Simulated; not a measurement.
# What moves the field gradients of LaSc3B4O12?

Cell of run 1: a computed structure from the Materials Project (it need not be an observed phase), atoms as given.

Space group R32:H (No. 155); a = 9.8334, c = 7.9335 Å, γ = 120.00°.

```csv
site,Wyckoff,site symmetry,x,y,z
La,3b,32,0.0000,0.0000,0.5000
Sc,9e,.2,0.5487,0.5487,0.5000
B5,3a,32,0.0000,0.0000,0.0000
B6,9d,.2,0.1159,0.7826,0.3333
O9,9d,.2,0.5265,0.1931,0.3333
O10,9d,.2,0.0773,0.3333,0.3333
O13,18f,1,0.2128,0.1924,0.3179
```

One atom of each set is listed; the run and its k-mesh use a cell of 20 atoms with edges of 6.26, 6.26, 6.26 Å.

All runs are DFT with the program (plane waves and PAW, scalar-relativistic unless spin–orbit coupling is named, Γ-centred meshes, Fermi–Dirac smearing where given) in this cell.

Run 1: PBE, atoms as given; 420 eV, 4×4×4 k-points, smearing 0.02 eV.
Run 2: r2SCAN, atoms as given; 500 eV, 4×4×4 k-points, smearing 0.02 eV.
Run 3: PBE with spin–orbit coupling, atoms as given; 420 eV, 4×4×4 k-points, smearing 0.02 eV.
Run 4: PBE, gradients read without the response of the cores, atoms as given; 420 eV, 4×4×4 k-points, smearing 0.02 eV.

Problem. What does each run give, and what moves the gradients most?

Solution. 

```tsv
run	La V_zz (η)	O9 V_zz (η)	O13 V_zz (η)
1	-7.09 (0.00)	-6.26 (0.83)	-5.49 (0.89)
2	-7.29 (0.00)	-6.32 (0.83)	-5.54 (0.91)
3	-7.10 (0.00)	-6.26 (0.83)	-5.49 (0.89)
4	-6.87 (0.00)	-6.44 (0.84)	-5.64 (0.90)
```

V_zz in 10²¹ V/m²; 3 of the 7 sets of like atoms are followed. Against run 1, the gradient tensors on these sites move by at most 0.20 in run 2 (La), 0.01 in run 3, 0.22 in run 4 (La). Taken one at a time, the response of the cores moves the tensors on these sites by up to 0.22 (largest principal value of the change, on La), the functional (r2SCAN with its higher cutoff) by 0.20 (La), spin–orbit coupling by 0.01.

In runs 1, 3, 4 the atoms aren't at the calculated equilibrium (largest force 0.31, 0.31, 0.31 eV/Å).

Cost: 3 of the runs behind this (inputs of 20 atoms) took 15 to 31 s of wall time each, on one thread of AMD EPYC 9R45 (Zen 5). Launch command: `dft run input.yaml --threads 1 --pin off --max-ram 2560MiB --backend cpu --events-out ev --progress --plain --runs-dir out`. The hosts were shared, so the times are rough. The program was a development build.
